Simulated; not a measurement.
# YbP: relaxation of cell and atoms with HSE03

The system is YbP.

```
Yb P
1.0
     0.00000    2.77575    2.77575
     2.77575    0.00000    2.77575
     2.77575    2.77575    0.00000
Yb P
1 1
Direct
  0.50000 0.50000 0.50000
  0.00000 0.00000 0.00000
```

| Item | Value |
| --- | --- |
| Program | unnamed code |
| Task | relaxation of cell and atoms |
| Functional | HSE03 |
| Potentials or basis | built-in PAW |
| Cutoff | 420 eV (not typed: the program's choice for these potentials) |
| k mesh | 4 × 4 × 4 |
| Occupations | fermi-dirac, width 0.05 eV |
| Spin | collinear spin, ferromagnetic start |
| Starting moments | [1.0, 0.0] μB |

The relaxed volume is 23.11 Å³/atom, the relaxed cell is a = 4.028 Å, b = 4.028 Å, c = 4.028 Å, α = 60.00°, β = 60.00°, γ = 60.00° and the space group after relaxing (to 0.05 Å) is Fm-3m (No. 225). The energy gained by relaxing is 27.6 meV/atom and the ionic steps are 7. The pressure after relaxing is 0.0 GPa, the band gap on the k mesh is none (metal or under the smearing width) and the net moment is 0.15 μB per cell. The absolute moment is 0.15 μB per cell and the site moments are Yb +0.09; P +0.04 μB.

The path:
```csv
step,energy change (eV),largest force (eV/Å),volume (Å³)
1,0.0000,0.0000,42.77
2,-0.0343,0.0000,48.45
3,-0.0537,0.0000,46.46
4,-0.0541,0.0000,46.17
5,-0.0552,0.0000,46.17
6,-0.0552,0.0000,46.21
7,-0.0552,0.0000,46.21
```

Final structure:
```
Yb P
1.0
     0.00000    2.84823    2.84823
     2.84823    0.00000    2.84823
     2.84823    2.84823    0.00000
Yb P
1 1
Direct
  0.50000 0.50000 0.50000
  0.00000 0.00000 0.00000
```

Levels at points of the mesh, in eV from the Fermi level:
Spin up:
```
             k point  band 11  band 12  band 13  band 14  band 15  band 16  band 17
  (0.00, 0.00, 0.00)    -0.99    -0.99     1.41     1.41     1.41     3.88     3.88
 (0.00, 0.00, -0.50)    -1.04    -0.99    -0.92    -0.92    -0.92     5.41     7.24
(0.00, -0.50, -0.50)    -0.98    -0.98    -0.94     0.22     0.22     1.46     5.18
```
Spin down:
```csv
k point,band 12,band 13,band 14,band 15,band 16,band 17
"(0.00, 0.00, 0.00)",-0.94,1.57,1.57,1.57,3.89,3.89
"(0.00, 0.00, -0.50)",-0.94,-0.61,-0.60,-0.60,5.42,7.25
"(0.00, -0.50, -0.50)",-0.76,-0.62,0.35,0.35,1.46,5.21
```

Run time: 110 s on 2 threads of Intel(R) Xeon(R) Platinum 8559C (Emerald Rapids), on a shared host, peak memory 0.8 GiB.

Caveat: the k mesh is coarse (spacing up to 0.49 Å⁻¹), so the values aren't converged, least of all with exact exchange; the magnetic or orbital state may not be the lowest; the plane-wave basis is chosen anew once the cell has moved, so the energies of steps on either side of that aren't comparable; spin-orbit coupling is left out, which moves the levels of the heavy elements; the PAW data sets come from PBE, with cores solved anew for the run's functional, which leaves a small shift of forces and pressure. Zero-point motion and thermal expansion aren't in these numbers.
